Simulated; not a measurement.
# ZrGeS: a short molecular-dynamics run

A trajectory of ZrGeS, a database structure with 6 atoms that was not relaxed first: 20 steps of 2 fs under a Nosé-Hoover thermostat at 1200 K.

Method: DFT PBE, plane waves, PAW, scalar-relativistic, no spin polarisation.

### 1 The starting structure

The cell holds 6 atoms (Ge2S2Zr2): a = 3.626 Å, b = 3.626 Å, c = 8.018 Å, α = 90.00°, β = 90.00°, γ = 90.00°.

Coordinates:

```
Zr S Ge
1.0
     3.62573    0.00000    0.00000
     0.00000    3.62573    0.00000
     0.00000    0.00000    8.01840
Zr S Ge
2 2 2
Direct
  0.00000 0.50000 0.27600
  0.50000 0.00000 0.72400
  0.00000 0.50000 0.62200
  0.50000 0.00000 0.37800
  0.00000 0.00000 0.00000
  0.50000 0.50000 0.00000
```

### 2 The run

Contents of input.yaml:

```yaml
crystal:
  lattice:
    - [3.625727, 0.0, 0.0]
    - [0.0, 3.625727, 0.0]
    - [0.0, 0.0, 8.018396]
  atoms:
    - { symbol: Zr, position: [0.0, 0.5, 0.276] }
    - { symbol: Zr, position: [0.5, 0.0, 0.724] }
    - { symbol: S, position: [0.0, 0.5, 0.622] }
    - { symbol: S, position: [0.5, 0.0, 0.378] }
    - { symbol: Ge, position: [0.0, 0.0, 0.0] }
    - { symbol: Ge, position: [0.5, 0.5, 0.0] }
kpoints:
  mp_grid: { grid: [4, 4, 2] }
magnetization:
  spin_polarized: false
scf:
  occupations: { method: gaussian, width: 0.1 }
hamiltonian:
  pseudopotentials: { kind: paw }
  xc: pbe
basis:
  ecutwfc: 420
md:
  timestep: 2.0
  n_steps: 20
  ensemble: nvt_nose_hoover
  temperature: 1200.0
  initial_velocities: maxwell_boltzmann
  seed: 628960
```

The run is started by

```console
$ dft run input.yaml --threads 2 --pin off --max-ram 2560MiB --backend cpu --events-out ev --progress --plain --runs-dir out
```

The log of the run, shortened:

```text
Warning: md: disabling space-group detection — thermal motion breaks the input geometry's symmetry, so no spatial operation reduces the k-mesh or symmetrises the density; time reversal is kept, so that k and −k are solved as one point where they differ and the mesh holds both, and exact [...]
Warning: RAYON_NUM_THREADS=2 ignored (pool sized by the plan → 2); use --threads N
[...]
Pseudopotentials: kind: paw
Pseudopotential: Zr, paw, valence charge 12, recommended cutoff 420 eV (normal), Zr.paw
Pseudopotential: S, paw, valence charge 6, recommended cutoff 420 eV (normal), S.paw
Pseudopotential: Ge, paw, valence charge 14, recommended cutoff 420 eV (normal), Ge.paw
Functional definition: PBE
[...]
Crystal: 6 atoms, lattice volume = 105.409 Å³
Basis set: ecut = 420 eV, 2051 PW (Γ), exchange–correlation on 50×50×108 points (8 copies of the dense FFT grid, shifted against one another)
Bands: 39, of which v1, the nominal top of the filled ones, is band 32 counted from 1 (31 counted from 0)
Symmetry: 1 space group operations
k-points: 20 of 32 (time reversal used)
[...]
SCF iter   1: F=—  HF=-18768.671104 eV  |F-HF|=—  |Δ(HF+E_count)|=         —  Δρ=3.79e-3  dr2=7.96e-3  ethr=1.77e-3  ⟨swp⟩=5.8  Hψ=3231  notcnv=0
[...]
md step     0: t =     0.00 fs  T =  1200.0 K  F+E_penalty+E_count = -18768.67543771 eV  E_kin = 0.775560 eV  conserved = -18767.89987771 eV  (7 SCF iters)
[...]
md step     6: t =    12.00 fs  T =   941.3 K  F+E_penalty+E_count = -18768.50773026 eV  E_kin = 0.608394 eV  conserved = -18767.89965299 eV  (4 SCF iters)
[...]
md step     7: t =    14.00 fs  T =   851.2 K  F+E_penalty+E_count = -18768.44908619 eV  E_kin = 0.550118 eV  conserved = -18767.89953330 eV  (3 SCF iters)
SCF iter   1: F=—  HF=-18768.385667 eV  |F-HF|=—  |Δ(HF+E_count)|=         —  Δρ=1.91e-5  dr2=6.27e-7  ethr=2.81e-8  ⟨swp⟩=3.4  Hψ=1907  notcnv=0  defer=33
[...]
```

### 3 The output, continued

Output, continued, shortened:

```text
SCF iter   2: F=—  HF=-18768.385665 eV  |F-HF|=—  |Δ(HF+E_count)|=   2.83e-6  Δρ=6.58e-6  dr2=2.94e-8  ethr=9.80e-10  ⟨swp⟩=2.9  Hψ=1544  notcnv=0  defer=33
[...]
md step     8: t =    16.00 fs  T =   753.8 K  F+E_penalty+E_count = -18768.38566452 eV  E_kin = 0.487175 eV  conserved = -18767.89939743 eV  (3 SCF iters)
[...]
md step    11: t =    22.00 fs  T =   452.4 K  F+E_penalty+E_count = -18768.18890648 eV  E_kin = 0.292359 eV  conserved = -18767.89897940 eV  (4 SCF iters)
[...]
md step    14: t =    28.00 fs  T =   206.5 K  F+E_penalty+E_count = -18768.02795278 eV  E_kin = 0.133465 eV  conserved = -18767.89863982 eV  (3 SCF iters)
[...]
md step    17: t =    34.00 fs  T =    88.4 K  F+E_penalty+E_count = -18767.95021755 eV  E_kin = 0.057128 eV  conserved = -18767.89848993 eV  (2 SCF iters)
[...]
md step    20: t =    40.00 fs  T =   131.7 K  F+E_penalty+E_count = -18767.97694592 eV  E_kin = 0.085140 eV  conserved = -18767.89859560 eV  (6 SCF iters)
NSCF: frozen V_eff on 20 k-points
[...]
SCF converged after 6 iterations
Free energy (F): -18767.976946 eV
[...]
E sigma→0 (E₀):  -18767.975041 eV
Entropy (-TS):   -0.003810 eV (-0.635 meV/atom)
Fermi energy:    13.475523 eV
[...]
--- Forces (eV/Å), atoms counted from 1 ---
  atom   1  Zr     0.85216953     1.09064335     2.98281859
  atom   2  Zr     1.29042654    -0.14538948    -1.74263145
  atom   3  S     -0.22501494    -0.20916545     0.36751180
  atom   4  S     -0.99660026     0.05790385    -0.89686499
  atom   5  Ge    -0.59917987    -1.80228086    -0.36355935
  atom   6  Ge    -0.32179417     1.00829673    -0.34728568
[...]
--- Band table (eV; the first three rows and the last of 20) ---
[...]
--- MD trajectory: 20 steps, t = 0.0 → 40.0 fs ---
  final state: T = 131.7 K   F+E_penalty+E_count = -18767.97694592 eV   E_kin = 0.085140 eV
  conserved energy: peak-to-peak 1.394e-3 eV (2.324e-4 eV/atom) over 40.0 fs
```

Run time: 37 s. Hardware: 2 threads of Intel Xeon Platinum 8488C (Sapphire Rapids), shared host; peak memory 0.48 GiB.

### 4 What the atoms did

One step in 2; energies are changes from step 0; msd is the mean square displacement from the start, the centre of mass held:

```
time (fs)  T (K)  potential energy change (meV/atom)  conserved energy change (meV/atom)  msd Zr (Å²)  msd S (Å²)  msd Ge (Å²)
      0.0   1200                                 0.0                                0.00        0.000       0.000        0.000
      4.0   1177                                 2.4                                0.00        0.001       0.001        0.000
      8.0   1088                                12.0                                0.01        0.003       0.003        0.001
     12.0    941                                28.0                                0.04        0.007       0.006        0.003
     16.0    754                                48.3                                0.08        0.011       0.010        0.005
     20.0    551                                70.4                                0.13        0.016       0.014        0.007
     24.0    360                                91.1                                0.17        0.021       0.017        0.009
     28.0    207                               107.9                                0.21        0.025       0.020        0.011
     32.0    110                               118.4                                0.23        0.028       0.021        0.012
     36.0     85                               121.3                                0.23        0.030       0.021        0.012
     40.0    132                               116.4                                0.21        0.030       0.020        0.012
```

time (fs), T (K) and a bar:
```
      0.0       1200 ##############################
      2.0       1197 ##############################
      4.0       1177 #############################
      6.0       1141 ############################
      8.0       1088 ###########################
     10.0       1021 #########################
     12.0        941 #######################
     14.0        851 #####################
     16.0        754 ##################
     18.0        653 ###############
     20.0        551 #############
     22.0        452 ##########
     24.0        360 #######
     26.0        277 #####
     28.0        207 ###
     30.0        150 ##
     32.0        110 #
     34.0         88 
     36.0         85 
     38.0         99 
     40.0        132 #
```

### 5 Frames from the trajectory

Positions (Å) and forces (eV/Å):

```xyz
6
Lattice="3.626 0.000 0.000 0.000 3.626 0.000 0.000 0.000 8.018" Properties=species:S:1:pos:R:3:forces:R:3 pbc="T T T" time_fs=4.0 T=1177 dE=0.0147
Zr   -0.006    1.800    2.185    0.197    0.123    0.397
Zr    1.796    0.002    5.822    0.169    0.004   -0.138
S     0.002    1.818    4.983   -0.034   -0.038   -0.021
S     1.843   -0.006    3.053   -0.225   -0.008   -0.143
Ge    0.008    0.023    0.003   -0.067   -0.239   -0.036
Ge    1.820    1.804    0.003   -0.040    0.158   -0.058
6
Lattice="3.626 0.000 0.000 0.000 3.626 0.000 0.000 0.000 8.018" Properties=species:S:1:pos:R:3:forces:R:3 pbc="T T T" time_fs=10.0 T=1021 dE=0.1158
Zr   -0.013    1.781    2.146    0.448    0.379    1.159
Zr    1.770    0.004    5.846    0.424   -0.044   -0.452
S     0.005    1.824    4.975   -0.081   -0.078    0.125
S     1.886   -0.014    3.084   -0.505   -0.029   -0.504
Ge    0.019    0.056    0.007   -0.182   -0.705   -0.146
Ge    1.830    1.793    0.008   -0.104    0.478   -0.183
6
Lattice="3.626 0.000 0.000 0.000 3.626 0.000 0.000 0.000 8.018" Properties=species:S:1:pos:R:3:forces:R:3 pbc="T T T" time_fs=16.0 T=754 dE=0.2898
Zr   -0.019    1.764    2.110    0.638    0.653    1.909
Zr    1.747    0.006    5.869    0.667   -0.101   -0.804
S     0.008    1.830    4.969   -0.120   -0.114    0.272
S     1.923   -0.023    3.109   -0.711   -0.042   -0.797
Ge    0.029    0.085    0.011   -0.304   -1.164   -0.292
Ge    1.839    1.783    0.012   -0.171    0.768   -0.288
6
Lattice="3.626 0.000 0.000 0.000 3.626 0.000 0.000 0.000 8.018" Properties=species:S:1:pos:R:3:forces:R:3 pbc="T T T" time_fs=20.0 T=551 dE=0.4221
Zr   -0.022    1.754    2.090    0.728    0.817    2.343
Zr    1.732    0.008    5.882    0.815   -0.130   -1.035
S     0.008    1.833    4.966   -0.141   -0.139    0.353
S     1.944   -0.029    3.122   -0.810   -0.040   -0.934
Ge    0.036    0.102    0.012   -0.379   -1.420   -0.376
Ge    1.845    1.778    0.014   -0.213    0.912   -0.352
6
Lattice="3.626 0.000 0.000 0.000 3.626 0.000 0.000 0.000 8.018" Properties=species:S:1:pos:R:3:forces:R:3 pbc="T T T" time_fs=24.0 T=360 dE=0.5469
Zr   -0.024    1.745    2.074    0.795    0.950    2.706
Zr    1.719    0.009    5.894    0.949   -0.148   -1.261
S     0.009    1.836    4.966   -0.161   -0.164    0.412
S     1.961   -0.035    3.130   -0.887   -0.027   -1.018
Ge    0.041    0.116    0.013   -0.444   -1.622   -0.437
Ge    1.850    1.776    0.015   -0.251    1.011   -0.402
6
Lattice="3.626 0.000 0.000 0.000 3.626 0.000 0.000 0.000 8.018" Properties=species:S:1:pos:R:3:forces:R:3 pbc="T T T" time_fs=30.0 T=150 dE=0.6844
Zr   -0.023    1.735    2.059    0.855    1.083    3.057
Zr    1.702    0.010    5.908    1.117   -0.161   -1.542
S     0.007    1.838    4.968   -0.188   -0.194    0.453
S     1.978   -0.044    3.133   -0.966    0.001   -1.056
Ge    0.047    0.130    0.013   -0.523   -1.816   -0.477
Ge    1.857    1.776    0.015   -0.295    1.087   -0.435
6
Lattice="3.626 0.000 0.000 0.000 3.626 0.000 0.000 0.000 8.018" Properties=species:S:1:pos:R:3:forces:R:3 pbc="T T T" time_fs=36.0 T=85 dE=0.7280
Zr   -0.020    1.729    2.055    0.869    1.122    3.117
Zr    1.690    0.011    5.916    1.239   -0.157   -1.708
S     0.004    1.839    4.975   -0.212   -0.209    0.426
S     1.985   -0.054    3.124   -0.999    0.034   -0.994
Ge    0.051    0.136    0.010   -0.578   -1.861   -0.438
Ge    1.863    1.782    0.013   -0.318    1.072   -0.404
6
Lattice="3.626 0.000 0.000 0.000 3.626 0.000 0.000 0.000 8.018" Properties=species:S:1:pos:R:3:forces:R:3 pbc="T T T" time_fs=40.0 T=132 dE=0.6985
Zr   -0.015    1.727    2.059    0.852    1.091    2.983
Zr    1.684    0.011    5.917    1.290   -0.145   -1.743
S     0.000    1.837    4.983   -0.225   -0.209    0.368
S     1.984   -0.060    3.113   -0.997    0.058   -0.897
Ge    0.052    0.135    0.007   -0.599   -1.802   -0.364
Ge    1.866    1.788    0.011   -0.322    1.008   -0.347
```

### 6 What came out

| quantity | value |
| --- | --- |
| length | 20 steps of 2 fs |
| temperature, first and last step | 1200 and 132 K |
| temperature, second half | mean 228 K, from 85 to 551 K |
| potential energy, second half | +106 meV/atom from the start |
| largest change of the conserved energy | 0.23 meV/atom |
| mean square displacement, second half | Zr 0.025, S 0.019, Ge 0.011 Å² |

**Reading.** Against a set 1200 K the second half averages 228 K, going from 551 to 132 K over that half; 106 meV/atom has gone into potential energy, and a thermostat that acts over some 100 fs has not made it up in 40 fs. The conserved energy strays from its start by at most 0.23 meV/atom, 0.4 % of the mean kinetic energy, which is good for a step of 2 fs. No atom gets farther than 0.20 Å from its start, with the drift of the whole removed, against a typical distance of 2.7 Å between sites at the start. Averages from a run of 40 fs with 6 atoms are rough.
